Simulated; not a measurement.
# Calculated with an electronic-structure code: Li2CaGeO4, settings compared

input.yaml:

```yaml
crystal:
  lattice:
    - [-2.598059, 2.598059, 3.332853]
    - [2.598059, -2.598059, 3.332853]
    - [2.598059, 2.598059, -3.332853]
  atoms:
    - { symbol: O, position: [0.348, 0.348, 0.398] }
    - { symbol: O, position: [0.652, 0.05, 0.0] }
    - { symbol: O, position: [0.95, 0.95, 0.602] }
    - { symbol: O, position: [0.05, 0.652, 0.0] }
    - { symbol: Ca, position: [0.5, 0.5, 0.0] }
    - { symbol: Ge, position: [0.0, 0.0, 0.0] }
    - { symbol: Li, position: [0.75, 0.25, 0.5] }
    - { symbol: Li, position: [0.25, 0.75, 0.5] }
  symmetry: { tolerance: 0.0003 }
kpoints:
  mp_grid: { grid: [5, 5, 5], shift: [0, 0, 0] }
magnetization:
  spin_polarized: false
scf:
  occupations: { method: fermi_dirac }
hamiltonian:
  pseudopotentials: { kind: paw }
  xc: r2scan
basis:
  ecutwfc: 500
output:
  forces: true
  stress: true
  eigenvalues: true
```

The command:

```bash
dft run input.yaml --threads 1 --pin off --max-ram 2560MiB --backend cpu --events-out ev --progress --plain --runs-dir out
```

Origin of the cell: a database entry, scaled a little.

The smearing width isn't typed, so it takes its default of 0.1 eV.

Output of this run (shortened):

```
SCF iter   1: F=—  HF=-8818.161337 eV  Δρ=7.91e-3  dr2=4.57e-2  dr2_τ=2.68e-1  defer=2
SCF iter   2: F=—  HF=-8818.336244 eV  Δρ=4.53e-3  dr2=1.31e-2  dr2_τ=7.91e-4  defer=45
SCF iter   3: F=—  HF=-8818.334656 eV  Δρ=1.46e-3  dr2=7.31e-4  dr2_τ=1.32e-4  defer=27
SCF iter   4: F=—  HF=-8818.334563 eV  Δρ=4.39e-4  dr2=2.11e-4  dr2_τ=2.83e-5  defer=27
SCF iter   5: F=—  HF=-8818.334513 eV  Δρ=1.23e-4  dr2=9.66e-6  dr2_τ=1.35e-6  defer=27
SCF iter   6: F=—  HF=-8818.334519 eV  Δρ=2.51e-5  dr2=4.26e-7  dr2_τ=4.93e-8  defer=27
SCF iter   7: F=-8818.334519 eV  HF=-8818.334520 eV  Δρ=8.71e-6  dr2=6.76e-8  dr2_τ=5.07e-9
SCF 1 converged in 7 iterations: F = -8818.334519 eV  dr2 = 6.76e-8
SCF converged after 7 iterations
Free energy (F): -8818.334519 eV
Harris-Foulkes:  -8818.334520 eV  (|F-HF|=4.49e-8)
Internal energy: -8818.334519 eV  (E = F + TS)
E sigma→0 (E₀):  -8818.334519 eV
Fermi energy:    7.600992 eV
--- Per-component energies (eV) ---
  E_band       = -514.475526
  E_kinetic    = 1142.511213
  E_local      = -4918.979972  (includes V_loc(G=0)·N_el)
  E_nonlocal   = 613.296839
  E_hartree    = 1949.823337
  E_xc         = -523.514045
  E_vxc        = -720.023337  (∫ρ·V_xc dr)
  E_paw        = -3587.618150  (= ΣΔE_a)
  E_vpaw       = -576.453300  (= ΣTr[D̂ρ^β])
  E_aug_tail   = 0.003951  (compensation charges beyond the density's cutoff)
  E_vtau       = 45.513988  (kinetic-family band-sum trace: ∫τ·v_τ [+ j·A + Jᵃ·Aᵃ] dr)
  E_ewald      = -3492.423498
  E_core_change = -1.434195  (= ΣΔE_core)
  E_smearing   = -0.000000  (= −TS)
  Σ components = -8818.334519   (vs F -8818.334519, Δ=0.00e0)
--- Forces (eV/Å), atoms counted from 1 ---
  atom   1  O      0.075514     0.075514    -0.016186
  atom   2  O      0.075514    -0.075514     0.016186
  atom   3  O     -0.075514    -0.075514    -0.016186
  atom   4  O     -0.075514     0.075514     0.016186
  atom   5  Ca     0.000000     0.000000     0.000000
  atom   6  Ge    -0.000000     0.000000     0.000000
  atom   7  Li     0.000000     0.000000     0.000000
  atom   8  Li     0.000000    -0.000000     0.000000
  max |Σ_I F_I| component: 1.32e-17 eV/Å
--- Stress (GPa, compression-positive) ---
       -3.852576       0.000000      -0.000000
        0.000000      -3.852576      -0.000000
        0.000000      -0.000000      -3.010661
  P = ⅓ Tr σ = -3.5719 GPa (-35.719 kbar)
```

The same input was run again with these changes:

1. `hamiltonian.dispersion` default → d4
2. `crystal.symmetry` { tolerance: 0.0003 } → { detect: false }; `scf.convergence.dr2_threshold` default → 1.0e-09
3. `scf.occupations.width` default → 0.005
4. `accuracy` default → high

| run | end | SCF iterations | P (GPa) | max force component (eV/Å) | moment (μB) | ΔE(σ→0) (meV/atom) |
| --- | --- | --- | --- | --- | --- | --- |
| base | converged | 7 | -3.57 | 0.076 | – | 0 |
| 1 | converged | 7 | -4.37 | 0.078 | – | – |
| 2 | converged | 9 | -3.57 | 0.075 | – | 0.00 |
| 3 | converged | 7 | -3.57 | 0.076 | – | 0.00 |
| 4 | converged | 9 | -3.57 | 0.075 | – | 0.00 |

Energies are compared only where functional, datasets, charge and starting cell are the same.

The base run ran for 15 s on 1 thread of Arm Neoverse V1 (shared host), peak memory 0.6 GiB, from the program's own first density.
